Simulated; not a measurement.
## In: energy along a strain

In, I4/mmm, a = 3.252 Å, c = 4.948 Å (as given, not relaxed at this level: 2.0 GPa). The program: PBE, PAW, 420 eV, Γ-centred 20×20×20 mesh on 1 atom, Gaussian smearing 0.15 eV; no spin polarisation. Cell vectors (Å): -1.626 1.626 2.474; 1.626 -1.626 2.474; 1.626 1.626 -2.474. The cell is strained by x per cent times the pattern (0 0 0 0 0 1) in the order xx yy zz yz xz xy (engineering shears), with fractional coordinates held. y is the free energy over the start, V0 = 26.168 Å³/atom. Symmetry makes y even in x.

| x (%) | y (meV/atom) |
| --- | --- |
| -2.00 | -0.02 |
| -1.00 | 0.00 |
| 0.00 | 0.00 |
| 0.25 | 0.00 |
| 0.50 | 0.00 |
| 0.75 | 0.00 |
| 1.25 | -0.01 |
| 1.50 | ? |
| 1.75 | -0.01 |

Task: Fit y = c2 x² + c4 x⁴ to the other rows, get the stiffness along the pattern, and predict the missing energy.

Result: Least squares on the rows shown. y = −0.002131 x² − 0.0006550 x⁴. The clamped-ion stiffness p·C·p = 2 × -0.02131 eV × 160.2 / 26.168 Å³ = -0.3 GPa, which is C66 in these axes (second derivative at the start, which stands under stress). With a term in x⁶ added, the coefficient of x² becomes -0.003015, 41 % more, which shows how far this figure hangs on the form. At x = 1.50 the fit asked for gives -0.01 meV/atom. The run gave -0.01 meV/atom, the same to the digits shown.

Time and hardware: 9 of the runs behind this (PBE single point) took 11 to 28 s of wall time each (median 21 s), on one thread of Arm Neoverse V1 or Arm Neoverse V2. Launch command: `dft run input.yaml --threads 1 --pin off --max-ram 2560MiB --backend cpu --events-out ev --progress --plain --runs-dir out`. The hosts were shared, so the times are rough. The program was a development build.
